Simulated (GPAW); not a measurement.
Input of a GPAW 26.7.0 run:

The input run.py:

```python
from ase.calculators.mixing import SumCalculator
from ase.filters import FrechetCellFilter
from ase.io import read, write
from ase.optimize import LBFGS
from dftd4.ase import DFTD4
from gpaw import GPAW, PW

atoms = read('CdTe.xyz')

calc = GPAW(mode=PW(600),
            xc='RPBE',
            kpts={'size': (7, 7, 7), 'gamma': True},
            occupations={'name': 'fermi-dirac', 'width': 0.05},
            nbands=18,
            convergence={'density': 1e-05, 'forces': 0.0001},
            maxiter=150,
            txt='gpaw.txt')
atoms.calc = SumCalculator([calc, DFTD4(method='rpbe')])
opt = LBFGS(FrechetCellFilter(atoms), trajectory='relax.traj', logfile='-')
done = opt.run(fmax=0.01, steps=60)
calc.write('gs.gpw')
write('result.traj', atoms)
print('Converged:', done)
print('Cell:', atoms.cell.cellpar().round(4))
print('Volume:', round(atoms.get_volume(), 4))
print(atoms.get_scaled_positions().round(5))
```

File CdTe.xyz:

```xyz
2
Lattice="0.0000000000 3.2050000000 3.2050000000 3.2050000000 0.0000000000 3.2050000000 3.2050000000 3.2050000000 0.0000000000" Properties=species:S:1:pos:R:3 pbc="T T T"
Te     4.8075000000      4.8075000000      4.8075000000
Cd     0.0000000000      0.0000000000      0.0000000000
```

Potentials or basis: the program's PAW data sets (release 1.2.1) made for this functional, pw.

Command:

```bash
$ OMP_NUM_THREADS=1 python run.py
```

Question: Estimate the dispersion energy per atom.

Answer: -0.623 eV.

Question: Estimate the space group after relaxing (to 0.05 Å).

Answer: F-43m (No. 216).

Final structure:
```cif
data_structure
_symmetry_space_group_name_H-M 'P 1'
_symmetry_Int_Tables_number 1
_cell_length_a 4.5936
_cell_length_b 4.5936
_cell_length_c 4.5936
_cell_angle_alpha 60.000
_cell_angle_beta 60.000
_cell_angle_gamma 60.000
_cell_volume 68.54
loop_
_atom_site_label
_atom_site_type_symbol
_atom_site_fract_x
_atom_site_fract_y
_atom_site_fract_z
_atom_site_occupancy
Te1 Te 0.75000 0.75000 0.75000 1
Cd1 Cd 0.00000 0.00000 0.00000 1
```

Caveat: the real-space grid changes only in steps as the cell moves. Zero-point motion and thermal expansion aren't in these numbers.

Run time: the RPBE+D4 cell relaxation behind this (2 atoms in its input) took 95 s of wall time on one thread of Arm Neoverse V2. The host was shared, so the time is rough.
